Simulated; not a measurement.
Input and command of a calculation (plane waves; scalar-relativistic PAW potentials unless the input names others):

```yaml
crystal:
  lattice:
    - [3.1057687916, 0.0410135069, 0.0438057784]
    - [-1.5173656569, 2.6816431442, 0.0356354561]
    - [0.1702976589, 0.2582878709, 12.2641798692]
  atoms:
    - { symbol: W, position: [0.3392478784, 0.6744074222, 0.250144563] }
    - { symbol: W, position: [0.6602723407, 0.3260050547, 0.7472752188] }
    - { symbol: S, position: [0.329175066, 0.6622292896, 0.6223244713] }
    - { symbol: S, position: [0.66078878, 0.3263984804, 0.1200212182] }
    - { symbol: S, position: [0.3395717614, 0.6747281119, 0.8805197083] }
    - { symbol: S, position: [0.6709441735, 0.3362316412, 0.3797148205] }
basis:
  ecutwfc: 420
kpoints:
  mp_grid: { grid: [12, 12, 2] }
hamiltonian:
  xc: lda
scf:
  occupations: { method: gaussian, width: 0.05 }
  max_iter: 75
output:
  forces: true
  eigenvalues: true
  stress: true
total_charge: 0.5
```

```bash
dft run input.yaml --threads 1 --pin off --max-ram 2560MiB --backend cpu --events-out ev --progress --plain --runs-dir out
```

Abridged log:
```
Pseudopotentials: kind: paw
Pseudopotential: W, paw, valence charge 14, recommended cutoff 420 eV (normal)
Pseudopotential: S, paw, valence charge 6, recommended cutoff 420 eV (normal)
Functional definition: SPW92
Crystal: 6 atoms, lattice volume = 102.841 Å³
Basis set: ecut = 420 eV, 1997 PW (Γ)
Bands: 32, of which v1, the nominal top of the filled ones, is band 26 counted from 1 (25 counted from 0)
Symmetry: 1 space group operations
Space group: P1 (ITA 1), of the structure as read, at distance tolerance 4.7e-5 Å
k-points: 148 of 288 (time reversal used)
Initial density: superposition of atomic densities (neutral atoms scaled as one to the charged cell's electrons: chi_scale 0, normalization atom), corrected by the library's trained network
Initial wavefunctions: pseudopotential atomic-orbital guess
Functional: x = slater, c = lda
SCF iter   1: F=—  HF=-23749.424905 eV  |F-HF|=—  |Δ(HF+E_count)|=         —  Δρ=3.69e-2  dr2=4.67e0  ethr=1.77e-3  ⟨swp⟩=6.4  Hψ=22105  notcnv=0
SCF iter   2: F=—  HF=-23748.965665 eV  |F-HF|=—  |Δ(HF+E_count)|=   4.59e-1  Δρ=1.84e-2  dr2=1.38e0  ethr=1.77e-3  ⟨swp⟩=2.2  Hψ=6702  notcnv=0  defer=238
SCF iter   3: F=—  HF=-23748.775193 eV  |F-HF|=—  |Δ(HF+E_count)|=   1.90e-1  Δρ=2.82e-3  dr2=4.70e-2  ethr=1.77e-3  ⟨swp⟩=2.6  Hψ=6975  notcnv=0  defer=238
SCF iter   4: F=—  HF=-23748.767540 eV  |F-HF|=—  |Δ(HF+E_count)|=   7.65e-3  Δρ=1.04e-3  dr2=2.45e-3  ethr=9.12e-5  ⟨swp⟩=2.1  Hψ=6722  notcnv=0  defer=234
SCF iter   5: F=—  HF=-23748.766991 eV  |F-HF|=—  |Δ(HF+E_count)|=   5.50e-4  Δρ=3.31e-4  dr2=2.36e-4  ethr=4.76e-6  ⟨swp⟩=2.0  Hψ=6495  notcnv=0  defer=234
SCF iter   6: F=—  HF=-23748.766969 eV  |F-HF|=—  |Δ(HF+E_count)|=   2.21e-5  Δρ=6.41e-5  dr2=6.08e-6  ethr=4.59e-7  ⟨swp⟩=2.0  Hψ=6524  notcnv=0  defer=234
SCF iter   7: F=—  HF=-23748.766968 eV  |F-HF|=—  |Δ(HF+E_count)|=   1.08e-6  Δρ=1.48e-5  dr2=3.50e-7  ethr=1.18e-8  ⟨swp⟩=2.6  Hψ=7133  notcnv=0  defer=234
SCF iter   8: F=-23748.766968 eV  HF=-23748.766968 eV  |F-HF|=7.04e-9  |Δ(HF+E_count)|=   1.03e-7  Δρ=3.34e-6  dr2=2.18e-8  ethr=1.94e-10  ⟨swp⟩=11.1  Hψ=21843  notcnv=0
SCF 1 converged in 8 iterations: F = -23748.766968 eV  dr2 = 2.18e-8
SCF converged after 8 iterations
Free energy (F): -23748.766968 eV
Harris-Foulkes:  -23748.766968 eV  (|F-HF|=7.04e-9)
Internal energy: -23748.763994 eV  (E = F + TS)
E sigma→0 (E₀):  -23748.765481 eV
Entropy (-TS):   -0.002973 eV (-0.496 meV/atom)
Fermi energy:    11.089435 eV
--- Forces (eV/Å), atoms counted from 1 ---
  atom   1  W     -0.17251885    -0.56416914     0.09228167
  atom   2  W      0.17123417     0.38243761     1.36052224
  atom   3  S      0.29769104     0.56227442    -0.47562047
  atom   4  S      0.49995986     1.00126316     0.36847921
  atom   5  S     -0.46052115    -0.93720649    -0.90254380
  atom   6  S     -0.33584569    -0.44460025    -0.44309792
--- Stress (GPa, compression-positive) ---
        3.278429      -2.726835      -4.223291
       -2.726835       3.024784      -7.670505
       -4.223291      -7.670505      -4.052066
  P = ⅓ Tr σ = 0.7504 GPa (7.504 kbar)
```

What should be changed?

The fault is a net charge on a solid that should be neutral, 0.5 electrons a cell too few, offset by a uniform background, so that energy and pressure hang on that convention (total_charge: not typed → 0.5, the first being the value of the sound run). Setting it back cures it. The run converged all the same, with a total energy on another zero, pressure 0.75 GPa (with the neutralising background of the charged cell), largest force 1.424 eV/Å, no gap on the mesh, so convergence alone doesn't show that an input is right. A reference run from the same start on usual settings converged with pressure -0.40 GPa, largest force 1.566 eV/Å, gap on the mesh 0.83 eV.

The run took 47 s on 1 thread of Intel(R) Xeon(R) Platinum 8259CL CPU @ 2.50GHz (Skylake/Cascade Lake), with other jobs on the host, peak memory 0.64 GiB.